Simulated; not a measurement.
Method: DFT PBE, scalar-relativistic, plane waves, PAW. Settings: cutoff 420 eV, Γ-centred meshes no coarser than 0.19 Å⁻¹ for metals and 0.3 Å⁻¹ for insulators (2π included), Gaussian smearing.

All energies are static (0 K, no zero-point motion). Larger cells and other orderings weren't all tried, so the list isn't exhaustive. The k mesh leaves about 4 meV/atom of noise in metals. Weakly bound directions are ill-defined at this level, which has no dispersion term (PtI2 R-3m). Spin–orbit coupling is left out. No run is spin-polarised.

4 distinct structures were compared, and only named types are asked about.

Problem. Which is lower for PtI₂, the fluorite or the cadmium chloride structure, and by how much?

Solution. The cadmium chloride structure, by 544 meV/atom. It takes 30.7 Å³/atom against 29.7.

Problem. Which is lower for PtI₂, the cubic Laves (C15) or the fluorite structure, and by how much?

Solution. The fluorite structure, by 968 meV/atom. It takes 29.7 Å³/atom against 31.3.

Problem. Which is lower for PtI₂, the cubic Laves (C15) or the cadmium chloride structure, and by how much?

Solution. The cadmium chloride structure, by 1511 meV/atom. It takes 30.7 Å³/atom against 31.3.

Cost: 6 of the runs behind this (PBE cell relaxation) took 30 s to 3.4 min of wall time each (median 65 s), on 1 to 4 threads of Arm Neoverse V1 or Intel Xeon Platinum 8259CL (Skylake/Cascade Lake), where recorded. Some hosts were shared, and the program was a development build.
